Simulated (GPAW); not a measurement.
Crystal: Pd.

```
Pd
1.0
    -1.57228    1.57228    1.57228
     1.57228   -1.57228    1.57228
     1.57228    1.57228   -1.57228
Pd
1
Direct
  0.00000 0.00000 0.00000
```

This isn't the form of Pd at room conditions, which is fcc.

```yaml
Program: GPAW 26.7.0
Task: relaxation of cell and atoms
Functional: PBEsol
Dispersion: D4
Potentials_or_basis: PAW data sets generated in the run's folder for this functional
Cutoff: 600 eV
Basis: pw
k_mesh: 12 × 12 × 12
Occupations: fermi-dirac, width 0.05 eV
Spin: no spin polarisation
```

At the start: pressure -12.2 GPa; volume 15.55 Å³/atom.

Question: Where does the relaxation end?

Answer: Over 4 steps the energy falls by 44.3 meV/atom and the volume is 14.49 Å³/atom (-6.8 %); space group Im-3m (No. 229, to 0.05 Å).

Step by step:
| step | energy change (eV) | largest force (eV/Å) | pressure (GPa) | volume (Å³) |
| --- | --- | --- | --- | --- |
| 1 | 0.0000 | 0.0000 | -12.24 | 15.55 |
| 2 | -0.0405 | 0.0000 | -3.92 | 14.78 |
| 3 | -0.0442 | 0.0000 | 0.55 | 14.45 |
| 4 | -0.0443 | 0.0000 | -0.02 | 14.49 |

Final structure:
```cif
data_structure
_symmetry_space_group_name_H-M 'P 1'
_symmetry_Int_Tables_number 1
_cell_length_a 2.6601
_cell_length_b 2.6601
_cell_length_c 2.6601
_cell_angle_alpha 109.471
_cell_angle_beta 109.471
_cell_angle_gamma 109.471
_cell_volume 14.49
loop_
_atom_site_label
_atom_site_type_symbol
_atom_site_fract_x
_atom_site_fract_y
_atom_site_fract_z
_atom_site_occupancy
Pd1 Pd 0.00000 0.00000 0.00000 1
```

Caveat: the real-space grid changes only in steps as the cell moves; pairwise dispersion overbinds metals, which lowers pressure and volume.

The PBEsol+D4 cell relaxation behind this needed 27 s on one thread of Intel Xeon 6975P-C (Granite Rapids). The host was shared with other jobs.
